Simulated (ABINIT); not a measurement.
# HgS (F-43m) in ABINIT: settings compared

Aim: see how the results for HgS move with the level of theory and the settings. Levels: LDA-VWN, RPBE. Tasks: band structure, equation of state.

All numbers are computed with ABINIT 10.8.3 (patched build); they aren't measurements. Logs are shortened: lines on timing, memory, paths and dates and some standing lists are left out, and cuts for length are marked. The log counts tension as positive stress, the text compression.

## (1) The structure

It takes space group F-43m (No. 216, cubic). The conventional cell has a = 5.852 Å, b = 5.852 Å, c = 5.852 Å, α = 90.00°, β = 90.00°, γ = 90.00°. Hg (site symmetry -43m) has 4 S at 2.53 Å as nearest neighbours. Around S (site symmetry -43m) lie 4 Hg at 2.53 Å.

Measurements of this composition are mostly on another form, of space group No. 152.

## (2) Band structure, LDA-VWN

Contents of run.abi:

```
# Datasets: ground state, then fixed potential
ndtset 2

# Pseudopotentials
pp_dirpath "./"
pseudos "Hg.upf, S.upf"

# Structure
acell 3*1.0 Angstrom
rprim
     0.0000000000     2.9258500000     2.9258500000
     2.9258500000     0.0000000000     2.9258500000
     2.9258500000     2.9258500000     0.0000000000
ntypat 2
znucl 80 16
natom 2
typat 1 2
xred
     0.0000000000     0.0000000000     0.0000000000
     0.7500000000     0.7500000000     0.7500000000

# Plane-wave basis
ecut 816.341587 eV

# Exchange and correlation
ixc -1007

# Bands and occupations
occopt 3
tsmear 0.05 eV

# SCF cycle
nstep 100

# Output
iomode 3
prtwf 0
prteig 0
prtebands 0
enunit 1
prtden1 1

# Dataset 1
kptopt1 1
ngkpt1 8 8 8
nshiftk1 1
shiftk1 0.0 0.0 0.0
nband1 17
tolvrs1 1.0e-10

# Dataset 2: bands along G-X-W-K-G-L-U-W-L-K
iscf2 -2
getden2 1
nband2 21
nbdbuf2 2
tolwfr2 1.0e-12
kptopt2 -9
ndivsm2 8
prteig2 1
kptbounds2
     0.0000000000     0.0000000000     0.0000000000
     0.5000000000     0.0000000000     0.5000000000
     0.5000000000     0.2500000000     0.7500000000
     0.3750000000     0.3750000000     0.7500000000
     0.0000000000     0.0000000000     0.0000000000
     0.5000000000     0.5000000000     0.5000000000
     0.6250000000     0.2500000000     0.6250000000
     0.5000000000     0.2500000000     0.7500000000
     0.5000000000     0.5000000000     0.5000000000
     0.3750000000     0.3750000000     0.7500000000
```

Potentials or basis: PseudoDojo NC SR LDA v0.4.1 standard.

Started as:

```console
abinit run.abi > log 2>&1
```

run.abo:

```text
.Version 10.8.3 of ABINIT
 DATASET    1 : space group F-4 3 m (#216); Bravais cF (face-center cubic)
================================================================================
 Values of the parameters that define the memory need for DATASET  1.
     intxc =       0    ionmov =       0      iscf =       7    lmnmax =       7
     lnmax =       7     mgfft =      40  mpssoang =       4    mqgrid =    3001
     natom =       2  nloc_mem =       1    nspden =       1   nspinor =       1
    nsppol =       1      nsym =      24    n1xccc =    2501    ntypat =       2
    occopt =       3   xclevel =       1
       mpw =        2691          nfft =       64000          nkpt =          29
================================================================================
================================================================================

 DATASET    2 : space group F-4 3 m (#216); Bravais cF (face-center cubic)
================================================================================
 Values of the parameters that define the memory need for DATASET  2.
     intxc =       0    ionmov =       0      iscf =      -2    lmnmax =       7
     lnmax =       7     mgfft =      40  mpssoang =       4    mqgrid =    3001
     natom =       2  nloc_mem =       1    nspden =       1   nspinor =       1
    nsppol =       1      nsym =      24    n1xccc =    2501    ntypat =       2
    occopt =       3   xclevel =       1
       mpw =        2695          nfft =       64000          nkpt =         139
================================================================================
================================================================================

--------------------------------------------------------------------------------
------------- Echo of variables that govern the present computation ------------
--------------------------------------------------------------------------------
 -outvars: echo values of preprocessed input variables --------
            acell      1.8897261259E+00  1.8897261259E+00  1.8897261259E+00 Bohr
              amu      2.00590000E+02  3.20660000E+01
             ecut      3.00000000E+01 Hartree
           enunit           1
           getden1          0
           getden2          1
             iscf1          7
             iscf2         -2
                       outvar_i_n : Printing only first  50 k-points.
              ixc       -1007
           jdtset        1    2
                       outvar_i_n : Printing only first  50 k-points.
           kptopt1          1
           kptopt2         -9
         kptrlatt        8    0    0      0    8    0      0    0    8
          kptrlen1     6.25541186E+01
          kptrlen2     3.00000000E+01
            natom           2
            nband1         17
            nband2         21
           nbdbuf1          0
           nbdbuf2          2
           ndtset           2
           ndivsm1          0
           ndivsm2          8
            ngfft          40      40      40
             nkpt1         29
             nkpt2        139
            nstep         100
             nsym          24
           ntypat           2
           occopt           3
        prtebands           0
           prteig1          0
           prteig2          1
            prtwf           0
            rprim      0.0000000000E+00  2.9258500000E+00  2.9258500000E+00
                       2.9258500000E+00  0.0000000000E+00  2.9258500000E+00
                       2.9258500000E+00  2.9258500000E+00  0.0000000000E+00
           shiftk1     0.00000000E+00  0.00000000E+00  0.00000000E+00
           shiftk2     5.00000000E-01  5.00000000E-01  5.00000000E-01
          spgroup         216
           tolvrs1     1.00000000E-10
           tolvrs2     0.00000000E+00
           tolwfr1     0.00000000E+00
           tolwfr2     1.00000000E-12
           tsmear      1.83746611E-03 Hartree
            typat      1  2
                       outvars : Printing only first  50 k-points.
           xangst      0.0000000000E+00  0.0000000000E+00  0.0000000000E+00
                       4.3887750000E+00  4.3887750000E+00  4.3887750000E+00
            xcart      0.0000000000E+00  0.0000000000E+00  0.0000000000E+00
                       8.2935827782E+00  8.2935827782E+00  8.2935827782E+00
             xred      0.0000000000E+00  0.0000000000E+00  0.0000000000E+00
                       7.5000000000E-01  7.5000000000E-01  7.5000000000E-01
            znucl       80.00000   16.00000

================================================================================

 chkinp: Checking input parameters for consistency, jdtset=   1.

 chkinp: Checking input parameters for consistency, jdtset=   2.

[... 170 lines left out ...]
 R(2)=  5.5290552  0.0000000  5.5290552  G(2)=  0.0904314 -0.0904314  0.0904314
 R(3)=  5.5290552  5.5290552  0.0000000  G(3)=  0.0904314  0.0904314 -0.0904314
 Unit cell volume ucvol=  3.3805142E+02 bohr^3
 Angles (23,13,12)=  6.00000000E+01  6.00000000E+01  6.00000000E+01 degrees

 getcut: wavevector=  0.0000  0.0000  0.0000  ngfft=  40  40  40
         ecut(hartree)=     30.000   => boxcut(ratio)=   2.07476
--------------------------------------------------------------------------------

================================================================================
 Non-SCF case, kpt    1 (  0.00000  0.00000  0.00000), residuals and eigenvalues=
  8.06E-13  6.32E-13  6.25E-13  6.68E-13  4.55E-13  1.85E-13  2.64E-13  5.18E-13
  4.48E-13  6.84E-13  1.42E-13  4.44E-13  4.31E-13  5.56E-13  3.00E-13  7.07E-13
  8.30E-13  8.28E-13  9.18E-13  9.65E-13  9.88E-13
 -4.0328E+00 -2.1293E+00 -2.1293E+00 -2.1293E+00 -3.0847E-01 -8.2513E-02
 -8.2513E-02 -8.2513E-02 -4.8847E-02 -4.8847E-02  1.5486E-01  1.7957E-01
  1.7957E-01  1.7957E-01  3.9439E-01  3.9439E-01  3.9439E-01  5.3183E-01
  5.9870E-01  5.9870E-01  6.4977E-01
 Non-SCF case, kpt    2 (  0.02174  0.00000  0.02174), residuals and eigenvalues=
  8.34E-13  5.40E-13  4.75E-13  4.84E-13  5.46E-13  9.89E-13  2.80E-13  2.63E-13
  3.41E-13  6.33E-13  4.64E-13  4.85E-13  5.11E-13  7.55E-13  3.83E-13  6.06E-13
  7.03E-13  9.33E-13  9.90E-13  1.37E-11  3.05E-06
 -4.0328E+00 -2.1293E+00 -2.1293E+00 -2.1293E+00 -3.0835E-01 -8.2537E-02
 -8.2431E-02 -8.2431E-02 -4.8889E-02 -4.8820E-02  1.5234E-01  1.7908E-01
[... 1084 lines left out ...]
  2.37E-13  2.65E-13  4.09E-13  4.62E-13  2.58E-13  6.92E-13  5.27E-13  3.27E-13
  6.30E-13  7.37E-13  4.77E-13  1.66E-09  1.34E-05
 -4.0328E+00 -2.1294E+00 -2.1294E+00 -2.1294E+00 -2.8158E-01 -7.3597E-02
 -6.4153E-02 -5.5802E-02 -4.6277E-02 -2.7018E-02 -1.0453E-02  7.1241E-02
  1.1149E-01  2.9635E-01  3.5006E-01  4.6407E-01  4.8185E-01  5.0960E-01
  5.9983E-01  6.6737E-01  7.0168E-01
 Non-SCF case, kpt  139 (  0.37500  0.37500  0.75000), residuals and eigenvalues=
  9.76E-13  6.50E-13  4.26E-13  9.51E-13  6.44E-13  2.14E-13  1.57E-13  9.79E-13
  4.49E-13  5.82E-13  5.21E-13  7.24E-13  5.41E-13  8.62E-13  5.59E-13  7.47E-13
  8.06E-13  3.28E-13  8.70E-13  3.02E-08  2.19E-06
 -4.0328E+00 -2.1294E+00 -2.1294E+00 -2.1294E+00 -2.8134E-01 -7.3800E-02
 -6.3497E-02 -5.6538E-02 -4.5970E-02 -2.5630E-02 -1.1278E-02  7.1497E-02
  1.0913E-01  2.9664E-01  3.4588E-01  4.6801E-01  4.8673E-01  5.0821E-01
  6.0281E-01  6.6570E-01  6.9399E-01

--- !ResultsGS
iteration_state: {dtset: 2, }
comment   : Summary of ground state results
lattice_vectors:
- [  0.0000000,   5.5290552,   5.5290552, ]
- [  5.5290552,   0.0000000,   5.5290552, ]
- [  5.5290552,   5.5290552,   0.0000000, ]
lattice_lengths: [   7.81926,    7.81926,    7.81926, ]
lattice_angles: [ 60.000,  60.000,  60.000, ] # degrees, (23, 13, 12)
lattice_volume:   3.3805142E+02
convergence: {deltae:  0.000E+00, res2:  0.000E+00, residm:  9.995E-13, diffor:  0.000E+00, }
etotal    :  -1.77802534E+02
entropy   :   0.00000000E+00
fermie    :   1.81646160E-01
cartesian_stress_tensor: null
pressure_GPa: null
xred      :
- [  0.0000E+00,   0.0000E+00,   0.0000E+00, Hg]
- [  7.5000E-01,   7.5000E-01,   7.5000E-01,  S]
cartesian_forces: null
force_length_stats: {min: null, max: null, mean: null, }
...

 Integrated electronic density in atomic spheres:
 ------------------------------------------------
 Atom  Sphere_radius  Integrated_density
    1        2.00000         16.51104434
    2        2.00000          3.84755716
================================================================================

 ----iterations are completed or convergence reached----

 Mean square residual over all n,k,spin=   51.647E-14; max=  99.951E-14
 reduced coordinates (array xred) for    2 atoms
       0.000000000000      0.000000000000      0.000000000000
       0.750000000000      0.750000000000      0.750000000000

 cartesian coordinates (angstrom) at end:
    1      0.00000000000000     0.00000000000000     0.00000000000000
    2      4.38877500000000     4.38877500000000     4.38877500000000
 length scales=  1.889726125908  1.889726125908  1.889726125908 bohr
              =  1.000000000000  1.000000000000  1.000000000000 angstroms
 Eigenvalues (   eV  ) for nkpt= 139  k points:
 kpt#   1, nband= 21, wtk=  1.00000, kpt=  0.0000  0.0000  0.0000 (reduced coord)
-109.73758  -57.94247  -57.94247  -57.94247   -8.39398   -2.24528   -2.24528   -2.24528
  -1.32920   -1.32920    4.21394    4.88637    4.88637    4.88637   10.73183   10.73183
  10.73183   14.47177   16.29151   16.29151   17.68106
 kpt#   2, nband= 21, wtk=  1.00000, kpt=  0.0217  0.0000  0.0217 (reduced coord)
-109.73758  -57.94247  -57.94247  -57.94247   -8.39066   -2.24593   -2.24305   -2.24305
  -1.33033   -1.32847    4.14532    4.87305    4.87305    4.95831   10.69388   10.74646
  10.74646   14.52745   16.19254   16.29061   17.70318
 kpt#   3, nband= 21, wtk=  1.00000, kpt=  0.0435  0.0000  0.0435 (reduced coord)
-109.73759  -57.94249  -57.94248  -57.94248   -8.38074   -2.24781   -2.23637   -2.23637
  -1.33365   -1.32627    3.98933    4.83361    4.83361    5.12403   10.58677   10.78995
  10.78995   14.68696   15.94237   16.28791   17.75640
 kpt#   4, nband= 21, wtk=  1.00000, kpt=  0.0652  0.0000  0.0652 (reduced coord)
-109.73759  -57.94251  -57.94249  -57.94249   -8.36439   -2.25069   -2.22528   -2.22528
  -1.33907   -1.32265    3.80082    4.76953    4.76953    5.32792   10.42688   10.86120
  10.86120   14.92879   15.62108   16.28346   17.84525
 kpt#   5, nband= 21, wtk=  1.00000, kpt=  0.0870  0.0000  0.0870 (reduced coord)
[... 525 lines left out ...]
  -1.26994   -0.82672   -0.25052    2.05280    3.18989    7.98457    9.75648   12.28540
  12.79444   14.20040   16.23593   17.98241   19.26507
 kpt# 137, nband= 21, wtk=  1.00000, kpt=  0.3929  0.3929  0.7143 (reduced coord)
-109.73751  -57.94317  -57.94299  -57.94273   -7.67250   -1.99962   -1.76869   -1.50080
  -1.26566   -0.78330   -0.25929    1.97365    3.10801    8.03704    9.63963   12.46212
  12.96006   14.00421   16.26588   18.11431   19.30286
 kpt# 138, nband= 21, wtk=  1.00000, kpt=  0.3839  0.3839  0.7321 (reduced coord)
-109.73749  -57.94317  -57.94299  -57.94274   -7.66222   -2.00267   -1.74569   -1.51846
  -1.25925   -0.73519   -0.28444    1.93857    3.03381    8.06403    9.52568   12.62810
  13.11187   13.86683   16.32228   18.16003   19.09358
 kpt# 139, nband= 21, wtk=  1.00000, kpt=  0.3750  0.3750  0.7500 (reduced coord)
-109.73747  -57.94318  -57.94298  -57.94275   -7.65562   -2.00820   -1.72785   -1.53847
  -1.25091   -0.69742   -0.30690    1.94553    2.96959    8.07208    9.41190   12.73520
  13.24469   13.82899   16.40320   18.11474   18.88440

== END DATASET(S) ==============================================================
================================================================================

 -outvars: echo values of variables after computation  --------
            acell      1.8897261259E+00  1.8897261259E+00  1.8897261259E+00 Bohr
           etotal1    -1.7780253388E+02
            fcart1     1.9023404633E-31  1.9023404633E-31 -5.7070213898E-31
                      -1.9023404633E-31 -1.9023404633E-31  5.7070213898E-31
            rprim      0.0000000000E+00  2.9258500000E+00  2.9258500000E+00
                       2.9258500000E+00  0.0000000000E+00  2.9258500000E+00
                       2.9258500000E+00  2.9258500000E+00  0.0000000000E+00
           strten1     5.2901466259E-05  5.2901466259E-05  5.2901466259E-05
                       0.0000000000E+00  0.0000000000E+00  0.0000000000E+00
           xangst      0.0000000000E+00  0.0000000000E+00  0.0000000000E+00
                       4.3887750000E+00  4.3887750000E+00  4.3887750000E+00
             xred      0.0000000000E+00  0.0000000000E+00  0.0000000000E+00
                       7.5000000000E-01  7.5000000000E-01  7.5000000000E-01
 Calculation completed.
```

It took 3.3 min on 1 thread of Arm Neoverse V1, shared host; peak memory 0.18 GiB.

What came out:

- Free energy: -4838.2534 eV
- Pressure: -1.6 GPa
- Band gap on the k mesh: none (metal or under the smearing width)
- Valence electrons inside the program's atomic spheres: Hg 16.51; S 3.85

Levels at the corners of the path, in eV from the Fermi level:
```
point  band 10  band 11  band 12  band 13  band 14  band 15  band 16  band 17
    Γ    -6.27    -0.73    -0.06    -0.06    -0.06     5.79     5.79     5.79
    X    -5.85    -5.01    -2.43    -2.43     3.03     3.15     8.17     9.99
    W    -5.49    -5.31    -2.94    -2.43     3.66     5.06     6.49     7.55
    K    -5.64    -5.25    -3.00    -1.97     3.13     4.47     7.79     8.30
    Γ    -6.27    -0.73    -0.06    -0.06    -0.06     5.79     5.79     5.79
    L    -5.87    -5.68    -1.05    -1.05     1.35     6.54     6.54     6.63
    U    -5.64    -5.25    -3.00    -1.97     3.13     4.47     7.79     8.30
    W    -5.49    -5.31    -2.94    -2.43     3.66     5.06     6.49     7.55
    L    -5.87    -5.68    -1.05    -1.05     1.35     6.54     6.54     6.63
    K    -5.64    -5.25    -3.00    -1.97     3.13     4.47     7.79     8.30
```

Caveat: spin-orbit coupling is left out, which moves the levels of the heavy elements.

## (3) Equation of state, RPBE

Contents of run.abi:

```
# Datasets: one volume each
ndtset 7
getwfk -1
scalecart1 3*0.9795861087
scalecart2 3*0.9864848297
scalecart3 3*0.9932883884
scalecart4 3*1.0000000000
scalecart5 3*1.0066227096
scalecart6 3*1.0131594038
scalecart7 3*1.0196128224

# Pseudopotentials
pp_dirpath "./"
pseudos "Hg.GGA_PBE-JTH.xml, S.GGA_PBE-JTH.xml"

# Structure
acell 7.8192648251 7.8192648251 7.8192648251
rprim
     0.0000000000     0.7071067812     0.7071067812
     0.7071067812     0.0000000000     0.7071067812
     0.7071067812     0.7071067812     0.0000000000
ntypat 2
znucl 80 16
natom 2
typat 1 2
xred
     0.0000000000     0.0000000000     0.0000000000
     0.7500000000     0.7500000000     0.7500000000

# Plane-wave basis
ecut 544.227725 eV
pawecutdg 40.0

# k points
kptopt 1
ngkpt 8 8 8
nshiftk 1
shiftk 0.0 0.0 0.0

# Exchange and correlation
ixc 15

# Bands and occupations
nband 13
occopt 3
tsmear 0.05 eV

# SCF cycle
nstep 100
tolvrs 1.0e-9

# Output
iomode 3
prtwf 1
prtden 0
prteig 0
prtebands 0
```

Potentials or basis: JTH PAW PBE v2.0.

Started as:

```console
abinit run.abi > log 2>&1
```

Run time: 2.9 min. Hardware: 1 thread of Arm Neoverse V1, shared host; peak memory 0.16 GiB.

It converged, with:

```
Equilibrium volume : 28.09 Å³/atom (rough: see the caveat)
Bulk modulus       : 44 GPa (rough)
```

Energy against volume, from the lowest point:
| volume (Å³/atom) | energy (meV/atom) |
| --- | --- |
| 23.544 | 129.50 |
| 24.045 | 95.30 |
| 24.546 | 66.75 |
| 25.047 | 43.57 |
| 25.548 | 25.00 |
| 26.049 | 10.64 |
| 26.550 | 0.00 |

Caveat: pressures at fixed basis lie under the slope of the energies; the minimum lies near or beyond the end of the volumes run; the PAW data sets were made with another functional, which shifts forces and pressure a little. Spin-orbit coupling is left out, which matters for the levels of Hg.
